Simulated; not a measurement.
Write the native input for the program that does the following.

```yaml
Task: single point
Functional: PBEsol
Potentials_or_basis: all-electron LAPW, scalar-relativistic
Cutoff: 406 eV (chosen from the basis error)
Basis_error_allowed: 0.002 eV/atom
k_mesh: 5 × 5 × 3
Occupations: fermi-dirac, width 0.03 eV
Spin: no spin polarisation
```

The system is CuO.

```
CELL_PARAMETERS angstrom
1.99097 -2.15355 0.00000
1.99097 2.15355 0.00000
0.00000 0.00000 5.15593
ATOMIC_POSITIONS crystal
Cu 0.50000 0.00000 0.00000
Cu 0.00000 0.50000 0.50000
O 0.50000 0.50000 0.25000
O 0.50000 0.50000 0.75000
```

Measurements of this composition are mostly on another form, of space group No. 15.

The input as run:

input.yaml

```yaml
crystal:
  lattice:
    - [1.990968, -2.15355, 0.0]
    - [1.990968, 2.15355, 0.0]
    - [0.0, 0.0, 5.155928]
  atoms:
    - { symbol: Cu, position: [0.5, 0.0, 0.0] }
    - { symbol: Cu, position: [0.0, 0.5, 0.5] }
    - { symbol: O, position: [0.5, 0.5, 0.25] }
    - { symbol: O, position: [0.5, 0.5, 0.75] }
kpoints:
  mp_grid: { grid: [5, 5, 3] }
scf:
  occupations: { method: fermi_dirac, width: 0.03 }
hamiltonian:
  xc: pbesol
  pseudopotentials: { kind: all_electron, lapw: { basis_error: 0.002 } }
output:
  forces: true
  stress: true
  eigenvalues: true
```

Potentials or basis: all-electron LAPW, scalar-relativistic.

Launch:

```console
$ dft run input.yaml --threads 2 --pin off --max-ram 8192MiB --backend cpu --events-out ev --progress --plain --runs-dir out
```

Results of the run:

```
Pressure               : -6.3 GPa
Band gap on the k mesh : none (metal or under the smearing width)
```

Caveat: the k mesh is coarse (spacing up to 0.43 Å⁻¹), so the values aren't converged; the k mesh is thin for a metal, which can move the energy by tens of meV per atom; the run has no spin polarisation; semilocal functionals often make such compounds metallic where correlation or magnetic order opens a gap, which also shifts bond lengths.

Wall time 2.4 s on 2 threads of AMD EPYC 9R45 96-Core Processor (Zen 5) (shared host), peak memory 0.38 GiB.
